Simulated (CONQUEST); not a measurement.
Crystal: CdO (Monteponite).

```
Cd O
1.0
     3.32269    0.00000    0.00000
     0.00000    3.32269    0.00000
     0.00000    0.00000    4.69900
Cd O
2 2
Direct
  0.00000 0.00000 0.00000
  0.50000 0.50000 0.50000
  0.00000 0.00000 0.50000
  0.50000 0.50000 0.00000
```

* Program: CONQUEST 1.3
* Task: single point
* Functional: PBE
* Potentials or basis: PseudoDojo NC PBE, SZP, grid cutoff 150 Ha
* k mesh: 8 × 8 × 6
* Occupations: fermi-dirac, width 0.05 eV
* Spin: no spin polarisation

On this cell: pressure 13.7 GPa; largest force zero by symmetry; band gap on the k mesh none (metal or under the smearing width).

The same run follows on a disturbed copy (atoms moved at random, drawn with an rms of 0.05 Å):

```xyz
4
Lattice="3.3227 0.0000 0.0000 0.0000 3.3227 0.0000 0.0000 0.0000 4.6990" Properties=species:S:1:pos:R:3 pbc="T T T"
Cd    1.6482    1.6846    2.3376
Cd    3.3096    0.0233    4.6871
O     1.6529    1.6526    4.6759
O     3.3143    3.3139    2.3264
```

**Question.** What changes?

**Answer.** The energy (extrapolated to zero smearing) moves by +1.4 meV/atom; pressure 13.7 GPa; largest force 0.158 eV/Å; band gap on the k mesh none (metal or under the smearing width).

Forces on the atoms (eV/Å):
```
Cd   0.018 -0.149 -0.049
Cd   0.018 -0.149 -0.049
O   -0.038  0.132  0.066
O   -0.038  0.132  0.066
```

The forces don't sum to zero, so they hold noise of the program's grid.

Caveats: the atomic basis is small; the basis of atomic orbitals isn't converged, which shifts pressures, moduli and gaps; the run breaks the cell's symmetry a little (some runs); the box holds several primitive cells, so bands are folded and the points are those of the box's own zone (some runs).

Time and hardware: of two timed runs behind this (PBE single point), the shorter needed 44 s of wall time and the longer 48 s, on one thread of AMD EPYC 7B13 (Zen 3). Launch command: `Conquest`. The hosts were shared, so the times are rough.
